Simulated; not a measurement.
Runs of the program on TlI. Symmetry: Pm-3m, No. 221, cubic system. The conventional cell has a = 4.198 Å, b = 4.198 Å, c = 4.198 Å, α = 90.00°, β = 90.00°, γ = 90.00°. Tl (site symmetry m-3m) has 8 I at 3.64 Å as nearest neighbours. Around I (site symmetry m-3m) lie 8 Tl at 3.64 Å.

| task | level | potentials or basis | spin | cell | k mesh | cutoff (eV) | smearing | other keys | gap on the mesh (eV) | pressure (GPa) |
| --- | --- | --- | --- | --- | --- | --- | --- | --- | --- | --- |
| single point | PBE | built-in PAW | off | as given | 6 × 6 × 6 | 420 | fermi-dirac 0.05 eV | - | 1.62 | 1.2 |
| single point | PBE | built-in PAW | off | atoms moved at random, drawn with an rms of 0.05 Å | 6 × 6 × 6 | 420 | fermi-dirac 0.05 eV | - | 1.62 | 1.2 |
| single point | BPBE | built-in PAW | off | as given | 6 × 6 × 6 | 420 | tetrahedron uncorrected | scf.occupations.width = left out; … | 1.64 | 1.1 |
| electron localisation function | RPBE | built-in PAW | SOC, no magnetisation | as given | 6 × 6 × 6 | 420 | cold 0.05 eV | - | 0.86 | (b) |
| atomic charges | B3LYP+D4 | PseudoDojo standard (PBEsol files) | off | as given | 4 × 4 × 4 | 952 | fixed | - | 2.70 | 6.3 |
| projected density of states | r2SCAN0 | NC with PseudoDojo standard (PBE files) | off | as given | 4 × 4 × 4 | 952 | fixed | scf.mixing.preconditioner = kerker_dos | 2.98 | 1.0 |
| single point | r2SCAN+D3(BJ)-ATM | PseudoDojo stringent (PBEsol files) | off | volume scaled by 1.15 | 6 × 6 × 6 | 1197 | fermi-dirac 0.01 eV | - | 2.43 | (a) |

Question: Fill in the values left out.

Answer: (a) -2.0; (b) 2.7.

Caveats: spin-orbit coupling is left out, which as a rule narrows the gap of such compounds by several tenths of an eV (some runs); the potentials were made for another functional, which shifts forces and pressure (some runs); the PAW data sets come from PBE, with cores solved anew for the run's functional, which leaves a small shift of forces and pressure (some runs); the thresholds are loose for stress (some runs); the meta-GGA runs on potentials made for a GGA (some runs).

A k mesh can miss the band edges, and rows without SOC leave out spin-orbit coupling on I, Tl.

The runs don't all hold the same shells in valence.

Cost: 7 timed runs behind this (inputs of 2 atoms) needed 1.3 to 90 s of wall time each (median 17 s), on one thread of Arm Neoverse V1 or Intel Xeon at 2.3 GHz. Of these: BPBE single point, 2 s; PBE single point (2 runs), 1.3 to 12 s each. Launch command of the longest: `dft run input.yaml --threads 1 --pin off --max-ram 2560MiB --backend cpu --events-out ev --progress --plain --runs-dir out`. This isn't a like-for-like benchmark. The hosts were shared, and the program was a development build.
